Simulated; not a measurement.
# MgTl: properties at the relaxed cell

An exercise on one series of results from a longer session: the logs are not shown, and one member is left open.

Method: DFT PBE, scalar-relativistic, plane waves, PAW.

1 further run of the same task is left out (set aside as unsound or not needed).

**The structure to begin with**

It takes space group Pm-3m (No. 221, cubic). The conventional cell has a = 3.693 Å, b = 3.693 Å, c = 3.693 Å, α = 90.00°, β = 90.00°, γ = 90.00°. Around Mg (site symmetry m-3m) lie 8 Tl at 3.20 Å. Tl (site symmetry m-3m) is surrounded by 8 Mg at 3.20 Å.

Structure file:

```cif
data_structure
_symmetry_space_group_name_H-M 'Pm-3m'
_symmetry_Int_Tables_number 221
_cell_length_a 3.6935
_cell_length_b 3.6935
_cell_length_c 3.6935
_cell_angle_alpha 90.000
_cell_angle_beta 90.000
_cell_angle_gamma 90.000
_cell_volume 50.39
loop_
_atom_site_label
_atom_site_type_symbol
_atom_site_symmetry_multiplicity
_atom_site_Wyckoff_symbol
_atom_site_fract_x
_atom_site_fract_y
_atom_site_fract_z
_atom_site_occupancy
Mg1 Mg 1 a 0.00000 0.00000 0.00000 1
Tl1 Tl 1 b 0.50000 0.50000 0.50000 1
```

This cell was relaxed beforehand with the same method: volume 25.19 Å³/atom, gap on the mesh none (metal).

The first run:

File input.yaml:

```yaml
crystal:
  lattice:
    - [3.6934863095, 0.0, 0.0]
    - [0.0, 3.6934863095, 0.0]
    - [0.0, 0.0, 3.6934863095]
  atoms:
    - { symbol: Mg, position: [0.0, 0.0, 0.0] }
    - { symbol: Tl, position: [0.5, 0.5, 0.5] }
basis:
  ecutwfc: 420
kpoints:
  mp_grid: { grid: [12, 12, 12] }
  band_path:
    path:
      - [[0.0, 0.0, 0.0], [0.0, 0.5, 0.0], [0.5, 0.5, 0.0], [0.0, 0.0, 0.0], [0.5, 0.5, 0.5], [0.0, 0.5, 0.0]]
      - [[0.5, 0.5, 0.5], [0.5, 0.5, 0.0]]
    npoints: 14
hamiltonian:
  xc: pbe
scf:
  occupations: { method: gaussian, width: 0.1 }
  n_extra_bands: 6
output:
  forces: true
  stress: true
  eigenvalues: true
  populations: true
  dos: { projected: true, de: 0.02, nscf_kmesh: { grid: [18, 18, 18] } }
  bader: true
  write_density: true
  write_potential: true
  elf: true
  volumetric_format: npy
```

Command:

```
dft run input.yaml --threads 1 --pin off --max-ram 2560MiB --backend cpu --events-out ev --progress --plain --runs-dir out
```

Steps of the session up to this table: Electronic structure at the relaxed geometry; Relaxing with PBEsol; The cell under LDA; Relaxing with PBE+D3(BJ).

One of the session's tables, all rows but one given; the rest of the session is left out.

It belongs to the step «One structure, several functionals». 

| functional | a (Å) | b (Å) | c (Å) | volume (Å³/atom) |
| --- | --- | --- | --- | --- |
| PBE | 3.693 | 3.693 | 3.693 | 25.19 |
| PBEsol | 3.623 | 3.623 | 3.623 | 23.77 |
| LDA | ? | ? | ? | ? |
| PBE+D3(BJ) | 3.621 | 3.621 | 3.621 | 23.73 |

**Question.** Estimate the row for LDA.

The run gave: a (Å): 3.570; b (Å): 3.570; c (Å): 3.570; volume (Å³/atom): 22.75. In the column «a (Å)» it is the lowest.

Wall time of the runs with 2 atoms in the input, where recorded: PBE cell relaxation, 16 s; LDA cell relaxation, 18 s; PBE+D3(BJ) cell relaxation, 20 s; PBEsol cell relaxation, 20 s; PBE single point, 22 s; PBE single point with spin-orbit coupling, 41 s. They ran on one thread of Arm Neoverse V1. Each time covers all that its run computed. The hosts were shared, and the program was a development build.
